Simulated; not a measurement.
# Al2Cu (Khatyrkite): the effect of functional

The system is Al2Cu (Khatyrkite).

```
Cu Al
1.0
    -3.03350    3.03350    2.43850
     3.03350   -3.03350    2.43850
     3.03350    3.03350   -2.43850
Cu Al
2 4
Direct
  0.25000 0.25000 0.00000
  0.75000 0.75000 0.00000
  0.34190 0.15810 0.50000
  0.84190 0.34190 0.18380
  0.65810 0.84190 0.50000
  0.15810 0.65810 0.81620
```

Alike in all runs:

```yaml
Program: an electronic-structure code
Task: band structure
Potentials_or_basis: all-electron LAPW, scalar-relativistic
Cutoff: 305 eV
Basis_error_allowed: 0.002 eV/atom
k_mesh: 7 × 7 × 7
Occupations: fermi-dirac, width 0.05 eV
Spin: no spin polarisation
```

Q: One run gave: pressure -0.3 GPa. Which functional did it use?
A. r2SCAN
B. PBE
C. PBEsol
D. LDA

A: B.

```tsv
functional	pressure (GPa)
PBEsol	-3.5
LDA	-6.4
r2SCAN	-3.9
PBE	-0.3
```

Not every run made on this cell is shown here.

Timing: 4 timed runs behind this (inputs of 6 atoms) took 24 to 26 s of wall time each, on 4 threads of Arm Neoverse V1. The hosts were shared, and the program was a development build.
